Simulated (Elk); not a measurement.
## NdBi: computed DOS

```cif
data_structure
_symmetry_space_group_name_H-M 'Fm-3m'
_symmetry_Int_Tables_number 225
_cell_length_a 6.4240
_cell_length_b 6.4240
_cell_length_c 6.4240
_cell_angle_alpha 90.000
_cell_angle_beta 90.000
_cell_angle_gamma 90.000
_cell_volume 265.10
loop_
_atom_site_label
_atom_site_type_symbol
_atom_site_symmetry_multiplicity
_atom_site_Wyckoff_symbol
_atom_site_fract_x
_atom_site_fract_y
_atom_site_fract_z
_atom_site_occupancy
Nd1 Nd 4 a 0.00000 0.00000 0.00000 1
Bi1 Bi 4 b 0.50000 0.00000 0.00000 1
```

The runs use the primitive cell with vectors (0.000, 3.212, 3.212), (3.212, 0.000, 3.212), (3.212, 3.212, 0.000) Å, to which the k mesh refers.

The cell comes from COD entry 9008686, which wasn't checked; take it as a given geometry.

Semilocal functionals without a Hubbard term describe localised f shells poorly; where the shell is localised, the real material differs.

Runs of this kind can end on a higher state of the open shell or of the magnetic order, so this needn't be the ground state of the method.

No spin–orbit coupling, which matters for the heavy atoms here.

Computed with Elk 11.2.3 with local patches, DFT, PBE, all-electron APW+lo, Dirac cores, scalar-relativistic bands.

Numerical set-up: a Γ-centred 8×8×8 k mesh, Fermi–Dirac smearing of 0.0544 eV, R·Kmax = 8 on the mean sphere radius, lmax = 10, spin-polarised from start moments Nd1 up, ending with a cell moment of 3.15 μB; no run of a second program bears this one out, and levels, gaps and moments can depend on Elk's basis and start.

Question: Which of the resolved shells contributes most within 0.3 eV of the Fermi level?

Answer: Nd f, with 85 % of all states there; Bi p follows with 4 %.

Question: Where is the centre of the filled Nd f states between -15 eV and the top of the filled states?

Answer: -0.52 eV from the Fermi level.

Question: Tabulate the density of states.

Answer: States per eV and cell, averaged over 0.4 eV, from -3.6 to 3.9 eV, with energies (bin centres) from the Fermi level; empty bins are left out. The partial columns, the largest 3 alone, are parts inside the muffin-tin spheres by angular momentum, or the part between the spheres (interstitial), summed over atoms of an element and both spins.
```tsv
E (eV)	spin-up	spin-down	Nd f	interstitial	Nd d
-3.5	0.01	0.00	0.00	0.01	0.00
-3.1	0.18	0.12	0.00	0.17	0.02
-2.7	0.63	0.50	0.01	0.62	0.07
-2.3	0.92	0.88	0.02	0.95	0.11
-2.0	0.61	0.73	0.02	0.70	0.08
-1.6	1.11	0.60	0.08	0.79	0.18
-1.2	2.56	1.91	0.42	1.83	0.57
-0.8	3.28	1.79	2.24	1.28	0.39
-0.4	5.41	0.89	4.87	0.68	0.18
0.0	3.60	0.31	3.25	0.33	0.10
0.4	5.36	0.06	4.84	0.33	0.12
0.7	2.20	0.13	1.94	0.21	0.09
1.1	0.25	0.86	0.56	0.31	0.15
1.5	0.42	4.35	3.81	0.55	0.27
1.9	0.61	6.27	5.65	0.67	0.41
2.3	0.84	4.06	3.52	0.70	0.52
2.7	0.99	3.64	3.14	0.67	0.64
3.1	1.41	1.48	0.58	0.92	1.12
3.4	1.85	1.31	0.21	1.10	1.52
3.8	1.52	1.88	0.13	1.17	1.72
```

Run time: the Elk run behind this (2 atoms in its input) took 5 min of wall time on one thread of Arm Neoverse N1. The command was `OMP_NUM_THREADS=1 elk`. The host was shared with other jobs, which can slow a run.
